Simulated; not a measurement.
**TaNi3: strain energy, fitted**

TaNi3, I4/mmm, a = 3.589 Å, c = 7.391 Å. The structure is a COD entry; whether it is the stable form wasn't checked. The program: PBEsol, PAW, 420 eV, Γ-centred 10×10×6 mesh on 8 atoms, Gaussian smearing 0.10 eV; no spin polarisation. Series: shear of c along a, cell held, atoms relaxed; x is the strain in per cent (engineering shear). y is the free energy over the unstrained cell, V0 = 11.901 Å³/atom. Symmetry makes y even in x.

| x (%) | y (meV/atom) |
| --- | --- |
| 0.0 | 0.00 |
| 2.0 | 2.02 |
| 4.0 | 8.08 |
| 6.0 | 18.18 |
| 8.0 | 32.28 |
| 12.0 | ? |

Question: Fit y = c2 x² + c4 x⁴ to the other rows, turn c2 into a modulus, and predict the missing energy.

Answer: Least squares on the rows shown. y = 0.50555 x² − 1.8199×10⁻⁵ x⁴. In eV per unit strain² c2 is 5.056; this is the shear stiffness (E = ½ C V0 γ²): 2 × 5.056 × 160.2 / (11.901) = 136 GPa. At x = 12.0 the fit asked for gives 72.42 meV/atom. The run gave 72.33 meV/atom, so the fit is 0.09 meV/atom too high, a small miss on the scale of the series. The form still works here, 50 % of the fitted range beyond its end.

Spin–orbit coupling is left out, which can shift energies with elements as heavy as these.

Cost: 6 runs of about 19 core-minutes in all, on Arm Neoverse V2 (shared hosts).